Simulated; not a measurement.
The cell is COD entry 1523300, as deposited and not checked against the literature; nothing was relaxed. The listed cell was then made from it by scaling, straining or moving an atom.

ScPt₃: DFT, PBEsol, all-electron LAPW, scalar-relativistic. What sets it apart from a plain run of this crystal: equal xy, yz and zx engineering shear strains of -2 %.

Command: `dft run input.yaml --threads 1 --pin off --max-ram 4096MiB --backend cpu --events-out ev --progress --plain --runs-dir out` The run took 3.9 min on 1 thread of Arm Neoverse V1, on a shared host, peak memory 1.2 GiB.

```yaml
crystal:
  lattice:
    - [3.954, -0.03954, -0.03954]
    - [-0.03954, 3.954, -0.03954]
    - [-0.03954, -0.03954, 3.954]
  atoms:
    - { symbol: Sc, position: [0.0, 0.0, 0.0] }
    - { symbol: Pt, position: [0.0, 0.5, 0.5] }
    - { symbol: Pt, position: [0.5, 0.0, 0.5] }
    - { symbol: Pt, position: [0.5, 0.5, 0.0] }
kpoints:
  mp_grid: { grid: [9, 9, 9] }
  band_path:
    path:
      - [0.0, 0.0, 0.0]
      - [0.5, 0.0, 0.0]
      - [0.5, -0.5, 0.5]
      - [0.4804921086, -0.5195078914, 0.4804921086]
      - [0.4804921086, 0.4804921086, 0.4804921086]
      - [0.0, 0.0, 0.0]
      - [0.5, -0.5, 0.0]
    npoints: 5
scf:
  occupations: { method: fermi_dirac, width: 0.03 }
hamiltonian:
  xc: pbesol
  pseudopotentials: { kind: all_electron, lapw: { basis_error: 0.0005 } }
output:
  forces: true
  stress: true
  eigenvalues: true
```

Output (standing set-up lines are left out):

```
LAPW: plane waves up to 8.748 Å⁻¹, error target 5.0e-4 eV per atom; small_component_spin mean_spin; Sc in spheres of 1.384 Å, 11 of its electrons in bands, Dirac shells []; Pt in spheres of 1.384 Å, 42 of its electrons in bands, Dirac shells []
Crystal: 4 atoms, lattice volume = 61.799 Å³
Basis set: ecut = 291.5551502183692 eV, 727 PW (Γ), exchange–correlation at level 2
Symmetry: 12 space group operations
Space group: R-3m (ITA 166), of the structure as read, at distance tolerance 4.0e-5 Å
k-points: 85 of 729
iter 1 solved again at ethr=2.77e-3 eV; its pass at ethr=1.00e-1 eV (dr2=3.79e0 eV) is discarded
SCF iter   1: F=—  HF=-1523232.509870 eV  |F-HF|=—  |Δ(HF+E_count)|=         —  Δρ=5.72e-2  dr2=3.79e0  ethr=2.77e-3  ⟨swp⟩=2.0  Hψ=43786  notcnv=0
preconditioner: auto → Kerker (q_TF=auto, 3.115 Å⁻¹)  [metal: Δε(μ)=0.009 eV  Ē_g=14.189 eV  σ=0.030 eV  W_gap=0.07  n_scr=26 (ndim 8)  ℏωp=29.5 eV  f_vac=0.000  D(μ)=2.04/eV (n_scr^D=18)]
SCF iter   2: F=—  HF=-1523231.089322 eV  |F-HF|=—  |Δ(HF+E_count)|=    1.42e0  Δρ=2.94e-2  dr2=1.05e0  ethr=2.77e-3  ⟨swp⟩=2.8  Hψ=20810  notcnv=0  defer=1
iter 3 solved again at ethr=6.39e-5 eV; its pass at ethr=7.65e-4 eV (dr2=8.75e-2 eV) is discarded
SCF iter   3: F=—  HF=-1523229.865371 eV  |F-HF|=—  |Δ(HF+E_count)|=    1.22e0  Δρ=1.14e-2  dr2=8.75e-2  ethr=6.39e-5  ⟨swp⟩=2.0  Hψ=36609  notcnv=0
SCF iter   4: F=—  HF=-1523229.823963 eV  |F-HF|=—  |Δ(HF+E_count)|=         —  Δρ=4.54e-3  dr2=3.22e-2  ethr=6.39e-5  ⟨swp⟩=2.0  Hψ=21898  notcnv=0
the basis was enlarged: its passes take 2.0 MiB over the memory plan, 1 of 1 planned eigensolver slots
SCF iter   5: F=—  HF=-1523229.810728 eV  |F-HF|=—  |Δ(HF+E_count)|=   1.32e-2  Δρ=3.86e-3  dr2=1.92e-2  ethr=2.35e-5  ⟨swp⟩=2.0  Hψ=19664  notcnv=0
SCF iter   6: F=—  HF=-1523229.807966 eV  |F-HF|=—  |Δ(HF+E_count)|=   2.76e-3  Δρ=1.33e-3  dr2=1.93e-3  ethr=1.40e-5  ⟨swp⟩=2.0  Hψ=20785  notcnv=0
SCF iter   7: F=—  HF=-1523229.807288 eV  |F-HF|=—  |Δ(HF+E_count)|=   6.79e-4  Δρ=3.89e-4  dr2=9.29e-5  ethr=1.41e-6  ⟨swp⟩=2.0  Hψ=20725  notcnv=0
SCF iter   8: F=—  HF=-1523229.807222 eV  |F-HF|=—  |Δ(HF+E_count)|=   6.60e-5  Δρ=1.70e-4  dr2=2.24e-5  ethr=6.78e-8  ⟨swp⟩=2.1  Hψ=20725  notcnv=0
SCF iter   9: F=—  HF=-1523229.807219 eV  |F-HF|=—  |Δ(HF+E_count)|=   2.61e-6  Δρ=3.24e-5  dr2=5.74e-7  ethr=1.64e-8  ⟨swp⟩=2.0  Hψ=20720  notcnv=0
SCF iter  10: F=-1523229.807219 eV  HF=-1523229.807219 eV  |F-HF|=6.73e-8  |Δ(HF+E_count)|=   1.98e-7  Δρ=1.08e-5  dr2=7.87e-8  ethr=4.19e-10  ⟨swp⟩=2.0  Hψ=20720  notcnv=0
SCF 1 converged in 10 iterations: F = -1523229.807219 eV  dr2 = 7.87e-8
NSCF: frozen V_eff on 31 k-points
SCF converged after 10 iterations
Free energy (F): -1523229.807219 eV
Harris-Foulkes:  -1523229.807219 eV  (|F-HF|=6.73e-8)
Internal energy: -1523229.799878 eV  (E = F + TS)
E sigma→0 (E₀):  -1523229.803548 eV
Entropy (-TS):   -0.007341 eV (-1.835 meV/atom)
Fermi energy:    24.880838 eV
--- Per-component energies (eV) ---
  E_band       = -10405.498849
  E_kinetic    = 1726988.991625
  E_xc         = -29702.000877
  E_electrostatic = -3220516.790625  (all electrons and nuclei)
  E_smearing   = -0.007341  (= −TS)
  E_closure    = 0.000000  (closes the sum)
  E_atoms      = -1523199.752217  (free atoms, spherical and without spin; not in F)
  Σ components = -1523229.807219   (vs F -1523229.807219, Δ=0.00e0)
  Basis errors (estimates in eV, not in F): energy 9.9e-5 per atom: plane waves 7.6e-5 (3.9e-5 summed), levels above the bands 2.5e-187, relativity 5.1e-9, radial functions 2.2e-5, core shells 5.4e-7; eigenvalues (radial functions only) 5.3e-7; not estimated: angular momenta, meshes, grids; target (lapw.basis_error) 5.0e-4; muffin-tin radii Sc 1.384 Å, Pt 1.384 Å
--- Forces (eV/Å), atoms counted from 1 ---
  atom   1  Sc    -0.00000000     0.00000000    -0.00000000
  atom   2  Pt     0.00000000     0.00000000    -0.00000000
  atom   3  Pt     0.00000000     0.00000000     0.00000000
  atom   4  Pt     0.00000000     0.00000000     0.00000000
  max |Σ_I F_I| component: 1.63e-29 eV/Å
--- Stress (GPa, compression-positive) ---
        0.085121       2.580600       2.580600
        2.580600       0.085121       2.580600
        2.580600       2.580600       0.085121
  P = ⅓ Tr σ = 0.0851 GPa (0.851 kbar)
--- Band table (eV; the first three rows and the last of 85) ---
  k-point 0: bands = ["-278.1184", "-278.1184", "-278.1184", "-278.1135", "-278.1135", "-278.1135", "-278.0998", "-278.0998", "-278.0998", "-278.0908", "-278.0908", "-278.0908", "-278.0530", "-278.0530", "-278.0530", "-73.5205", "-73.4907", "-73.4907", "-42.0761", "-42.0752", "-42.0752", "-42.0675", "-42.0657", "-42.0657", "-42.0415", "-42.0415", "-42.0410", "-42.0396", "-42.0394", "-42.0394", "-42.0368", "-42.0366", "-42.0366", "-42.0247", "-42.0247", "-42.0242", "-42.0122", "-42.0122", "-42.0122", "-27.8608", "-27.8608", "-27.8202", "-27.6560", "-27.6501", "-27.6501", "-27.5517", "-27.5489", "-27.5489", "-23.8529", "-2.6108", "-2.6055", "-2.6055", "15.6720", "18.4757", "18.7629", "18.7629", "19.0107", "19.0107", "19.0653", "21.9717", "21.9717", "22.3237", "23.8432", "23.8432", "24.8645", "25.3626", "25.3626", "25.4179", "27.2539", "27.2539", "27.3102", "28.2679", "28.2679", "29.3424", "29.3772", "29.3772", "34.0510", "34.0510", "35.7434", "36.2261", "36.2261", "37.2756", "37.2756"]
  k-point 1: bands = ["-278.1184", "-278.1184", "-278.1184", "-278.1135", "-278.1135", "-278.1135", "-278.0998", "-278.0998", "-278.0998", "-278.0908", "-278.0908", "-278.0908", "-278.0530", "-278.0530", "-278.0530", "-73.5197", "-73.4915", "-73.4907", "-42.0760", "-42.0752", "-42.0752", "-42.0674", "-42.0657", "-42.0657", "-42.0415", "-42.0415", "-42.0410", "-42.0396", "-42.0394", "-42.0394", "-42.0367", "-42.0366", "-42.0366", "-42.0247", "-42.0247", "-42.0242", "-42.0122", "-42.0122", "-42.0122", "-27.8562", "-27.8525", "-27.8149", "-27.6564", "-27.6523", "-27.6506", "-27.5605", "-27.5531", "-27.5531", "-23.8516", "-2.6161", "-2.6090", "-2.6068", "15.8330", "18.5753", "18.8247", "18.8960", "19.0751", "19.1089", "19.1551", "21.9231", "22.0161", "22.3200", "23.7093", "23.8552", "24.6871", "24.7819", "24.8409", "25.3799", "26.3376", "27.4768", "27.5073", "28.1978", "28.4182", "29.3523", "29.6146", "29.6203", "33.5261", "34.6150", "35.9643", "36.2360", "36.5389", "37.2411", "37.3510"]
  k-point 2: bands = ["-278.1184", "-278.1184", "-278.1184", "-278.1135", "-278.1135", "-278.1135", "-278.0998", "-278.0998", "-278.0998", "-278.0908", "-278.0908", "-278.0908", "-278.0530", "-278.0530", "-278.0530", "-73.5174", "-73.4937", "-73.4907", "-42.0760", "-42.0752", "-42.0752", "-42.0673", "-42.0659", "-42.0657", "-42.0415", "-42.0415", "-42.0411", "-42.0396", "-42.0394", "-42.0394", "-42.0367", "-42.0366", "-42.0366", "-42.0247", "-42.0247", "-42.0243", "-42.0122", "-42.0122", "-42.0122", "-27.8439", "-27.8292", "-27.7997", "-27.6594", "-27.6574", "-27.6519", "-27.5885", "-27.5642", "-27.5607", "-23.8484", "-2.6344", "-2.6127", "-2.6100", "16.2977", "18.8434", "18.9862", "19.2369", "19.2765", "19.3996", "19.4428", "21.7297", "22.1147", "22.3436", "23.3345", "23.7564", "23.7825", "23.8668", "24.3584", "24.7320", "25.3760", "27.3336", "27.3898", "28.0068", "28.2909", "29.3204", "30.5317", "30.5626", "32.6981", "35.2524", "35.9857", "36.0555", "36.8966", "37.2501", "38.0366"]
  k-point 84: bands = ["-278.1184", "-278.1184", "-278.1184", "-278.1135", "-278.1135", "-278.1135", "-278.0998", "-278.0998", "-278.0998", "-278.0908", "-278.0908", "-278.0908", "-278.0530", "-278.0530", "-278.0530", "-73.5025", "-73.5017", "-73.4975", "-42.0765", "-42.0765", "-42.0732", "-42.0665", "-42.0665", "-42.0660", "-42.0416", "-42.0416", "-42.0409", "-42.0407", "-42.0388", "-42.0388", "-42.0371", "-42.0364", "-42.0364", "-42.0251", "-42.0250", "-42.0235", "-42.0132", "-42.0117", "-42.0117", "-27.9479", "-27.8031", "-27.7979", "-27.7979", "-27.5827", "-27.5812", "-27.5597", "-27.5576", "-27.5406", "-23.8472", "-2.6366", "-2.6341", "-2.6325", "18.2368", "18.3356", "18.4608", "19.0502", "20.9074", "21.1726", "21.2838", "21.8124", "21.9709", "22.2961", "22.6985", "22.7093", "23.9351", "24.1064", "24.3162", "24.9769", "25.0123", "25.7240", "25.9883", "27.4186", "27.6621", "27.9379", "28.9187", "28.9246", "31.8757", "32.0108", "32.2619", "35.5456", "39.0983", "39.3677", "39.4012"]
```

Spin polarisation is left out, and whether a magnetic state lies lower isn't shown here.
